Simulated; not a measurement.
Runs of the program on CsI. The structure is cubic, space group Fm-3m (No. 225). The conventional cell has a = 7.810 Å, b = 7.810 Å, c = 7.810 Å, α = 90.00°, β = 90.00°, γ = 90.00°. Cs (site symmetry m-3m) has 6 I at 3.91 Å as nearest neighbours. I (site symmetry m-3m) is surrounded by 6 Cs at 3.91 Å. The cell comes from a database or a generator and needn't be the stable form of this composition.

```tsv
task	level	potentials or basis	spin	cell	cutoff (eV)	smearing	points for each segment of the path	broadening	other keys	gap on the mesh (eV)	pressure (GPa)
density of states	exchange-only PBE	PseudoDojo standard (PBE files)	SOC, no magnetisation	volume scaled by 0.92	952	cold 0.05 eV	-	-	-	(a)	3.6
band structure	BLYP	PseudoDojo stringent (PBEsol files)	SOC, no magnetisation	as given	700	gaussian 0.01 eV	14	-	basis.ecutwfc = 700 eV; kpoints.mp_grid.shift = [0.5, 0.5, 0.5]	3.76	(b)
relaxation of the atoms	revPBE+D3(BJ)	PseudoDojo standard (PBE files)	off	atoms relaxed from: atoms moved at random, drawn with an rms of 0.05 Å	952	fermi-dirac 0.025 eV	-	-	hamiltonian.pseudopotentials = kind nc, accuracy standard	4.17	-0.1
optical spectrum	PBE+D4	built-in PAW	off	as given	420	fermi-dirac 0.15 eV	-	0.2 eV	basis.ecutrho_ratio = 6; hamiltonian.dispersion = d4; …	4.07	-
```

Alike in all rows: k mesh 6 × 6 × 6.

Problem. Estimate the missing entries.

Solution. (a) 3.69; (b) 0.8.

Caveats: the potentials were made for another functional, which shifts forces and pressure (some runs); spin-orbit coupling is left out, which moves the levels of the heavy elements (some runs); the k mesh misses the band edges, so the gap on the mesh is wider than the one along the path (some runs); the pressure holds a Pulay correction of +20.8 GPa for the finite cutoff (some runs); the cutoff lies under the one recommended for these potentials (some runs); the thresholds are loose for stress (some runs); spectra need much finer meshes, so this one isn't converged (some runs).

A k mesh can miss the band edges, and rows without SOC leave out spin-orbit coupling on Cs, I.

The runs don't all hold the same shells in valence.

Timing: 4 timed runs behind this (inputs of 2 atoms) took 48 s to 3.1 min of wall time each, on one thread of Arm Neoverse V2. For example: revPBE+D3(BJ) relaxation, 2.8 min; BLYP band structure with spin-orbit coupling, 3.1 min. Launch command: `dft run input.yaml --threads 1 --pin off --max-ram 2560MiB --backend cpu --events-out ev --progress --plain --runs-dir out`. Each time covers all that its run computed. The hosts were shared, and the program was a development build.
